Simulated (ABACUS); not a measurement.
# Th under changes of volume

One of the cells (35.408 Å³/atom); the others are scaled copies at fixed shape and fractional positions:

```xyz
1
Lattice="-2.0686 2.0686 2.0686 2.0686 -2.0686 2.0686 2.0686 2.0686 -2.0686" Properties=species:S:1:pos:R:3 pbc="T T T"
Th    0.0000    0.0000    0.0000
```

This isn't the form of Th at room conditions, which is fcc.

```yaml
Program: ABACUS 3.10.1
Functional: LDA
Potentials_or_basis: PseudoDojo NC FR 0.4 PBE standard, unnamed-code NC actinides
Cutoff: 966 eV
Density_cutoff: 3864 eV
Basis: plane waves
k_mesh: 5 × 5 × 5
Occupations: gaussian, width 0.1 eV
Spin: spin-orbit coupling, no magnetisation
```

| volume (Å³/atom) | energy over the lowest point (meV/atom) | pressure (GPa) |
| --- | --- | --- |
| 33.325 | 0.00 | -5.6 |
| 34.019 | ? | ? |
| 34.713 | 56.89 | -7.1 |
| 35.408 | 89.15 | -7.7 |
| 36.102 | 123.79 | -8.3 |
| 36.796 | 160.59 | -8.8 |

**Question.** What does the run at 34.019 Å³/atom give?

**Answer.** Energy over the lowest point 26.96 meV/atom; pressure -6.3 GPa.

Worked out: A Birch-Murnaghan fit of order 3 (a polynomial in V^(-2/3)) to the other rows has no minimum within the range. It gives 27.13 meV/atom at 34.019 Å³/atom, against the run's 26.96, and -dE/dV = -6.6 GPa, against -6.3.

Energies are extrapolated to zero smearing.

Caveats: all runs use coarse meshes; the potentials were made for another functional, which shifts forces and pressure.

Run times: 6 timed runs behind this (LDA equation of state with spin-orbit coupling) took 2.7 to 4.3 min of wall time each (median 3.8 min), on 4 MPI ranks of Intel Xeon Platinum 8259CL (Skylake/Cascade Lake). The hosts were shared, so the times are rough.
